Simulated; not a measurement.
A run of the program is set up as follows.

The input input.yaml:

```yaml
crystal:
  lattice:
    - [3.184, 0.0, 0.0]
    - [0.0, 3.184, 0.0]
    - [0.0, 0.0, 3.184]
  atoms:
    - { symbol: Ru, position: [0.5, 0.5, 0.5] }
    - { symbol: Nb, position: [0.0, 0.0, 0.0] }
hamiltonian:
  xc: pbesol
  pseudopotentials: { kind: paw_fr }
magnetization:
  noncollinear: true
  spin_orbit: true
kpoints:
  mp_grid: { grid: [8, 8, 8] }
  band_path:
    path:
      - [[0.0, 0.0, 0.0], [0.0, 0.5, 0.0], [0.5, 0.5, 0.0], [0.0, 0.0, 0.0], [0.5, 0.5, 0.5], [0.0, 0.5, 0.0]]
      - [[0.5, 0.5, 0.0], [0.5, 0.5, 0.5]]
    npoints: 14
scf:
  occupations: { method: fermi_dirac, width: 0.05 }
  n_extra_bands: 6
output:
  forces: true
  stress: true
  eigenvalues: true
  fatbands: false
```

Potentials or basis: built-in PAW.

Run with:

```bash
$ dft run input.yaml --threads 2 --pin off --max-ram 5632MiB --backend cpu --events-out ev --progress --plain --runs-dir out
```

(1) Estimate the pressure.

(2) What does it give for the band gap on the k mesh?

## Answers

(1) -9.5 GPa.

(2) none (metal or under the smearing width).

Caveat: the PAW data sets come from PBE, with cores solved anew for the run's functional, which leaves a small shift of forces and pressure.

Run time: the PBEsol band structure with spin-orbit coupling behind this (2 atoms in its input) took 9.5 s of wall time on 2 threads of AMD EPYC 7R13 (Zen 3), with a peak memory of 0.5 GiB. The host was shared with other jobs. The program was a development build.
